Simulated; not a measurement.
Magnetovolume behaviour of LuFeC2 (Amm2)

```
Lu Fe C
1.0
     3.45355    0.00000    0.00000
     0.00000    2.24876    2.95638
     0.00000   -2.24876    2.95638
Lu Fe C
1 1 2
Direct
  0.00000 0.99225 0.99225
  0.50000 0.39129 0.39129
  0.50000 0.85728 0.54418
  0.50000 0.54418 0.85728
```

The reference geometry is a structure from the Materials Project; nothing is relaxed.

Common settings: LDA, 7×7×7 k mesh, Fermi–Dirac smearing of 0.08 eV. PAW means the program on its default frozen-core files; LAPW is all-electron LAPW. Site moments are integrated in spheres about the atoms, whose radii differ between the methods. Start moments of the first PAW run (μB): Fe2 3.

The cell shown is scaled evenly to other volumes, and every spin-polarised run starts from the same moments.

The search for lower states is left at its default.

```
V/V₀  Å³/atom  M PAW (μB/cell)  M LAPW (μB/cell)  largest site moment, PAW (μB)  P PAW (GPa)  P LAPW (GPa)  F − F(unpolarised), PAW (meV/atom)
0.66     7.58             0.00              0.00                           0.00        174.5         174.5                                   0
0.74     8.50             0.00                 –                           0.00         94.6             –                                   0
 0.8     9.18             0.00                 –                           0.00            ?             –                                   0
0.86     9.87             0.00                 –                           0.00         26.8             –                                   0
0.92    10.56             0.35              0.34                           0.30          6.6           6.6                                   0
0.96    11.02             0.54                 –                           0.48         -3.5             –                                  -1
   1    11.48             0.72              0.72                           0.65        -11.6         -11.5                                  -2
1.04    11.94             0.86                 –                           0.79        -18.0             –                                  -4
 1.1    12.63             1.07              1.07                           1.01        -25.3         -25.3                                   ?
1.25    14.35             1.46                 –                           1.47            ?             –                                 -24
```

Question: Give the missing entry: row "1.25", column "P PAW (GPa)".

Answer: -35.3.

Question: Fill in "F − F(unpolarised), PAW (meV/atom)" for the row "1.1".

Answer: -8.

Question: What belongs in the row "0.8", column "P PAW (GPa)"?

Answer: 55.0.

The moments are gone at V/V₀ = 0.86 (27 GPa) and below, and present from 0.92 (7 GPa) upwards, where the largest is 0.30 μB at first.

Question: Fit a third-order Birch–Murnaghan equation to the PAW pressures of the magnetic runs between 0.85 and 1.11 V₀. What are the zero-pressure volume and bulk modulus, and what do the unpolarised runs give?

Answer: V = 10.85 Å³/atom (0.945 V₀), B = 232 GPa, B′ = 4.4, with a worst miss of 0.02 GPa. The unpolarised pressures, 26.8, 6.5, -3.8, -12.1, -18.8, -26.4 GPa at V/V₀ = 0.86, 0.92, 0.96, 1, 1.04, 1.1, give 10.84 Å³/atom and 237 GPa, so the moments change the volume by +0.1 %. Cell shape and inner coordinates are held, so these aren't the relaxed crystal's values unless symmetry fixes them.

The PAW files were made with PBE; the program remakes their cores once for the run's functional and then keeps them frozen.  Spin–orbit coupling is left out although heavy atoms are present. None of this fixes the real material's magnetic order: only patterns that fit the cell were computed, at zero temperature, with a functional that can overstate moments.

Time and hardware: 24 timed runs behind this (inputs of 4 atoms) took 3 s to 3.1 min of wall time each (median 14 s), on 2 threads of AMD EPYC 7B13 (Zen 3). Launch command: `dft run input.yaml --threads 2 --pin off --max-ram 6144MiB --backend cpu --events-out ev --progress --plain --runs-dir out`. The hosts were shared, so the times are rough. The program was a development build.
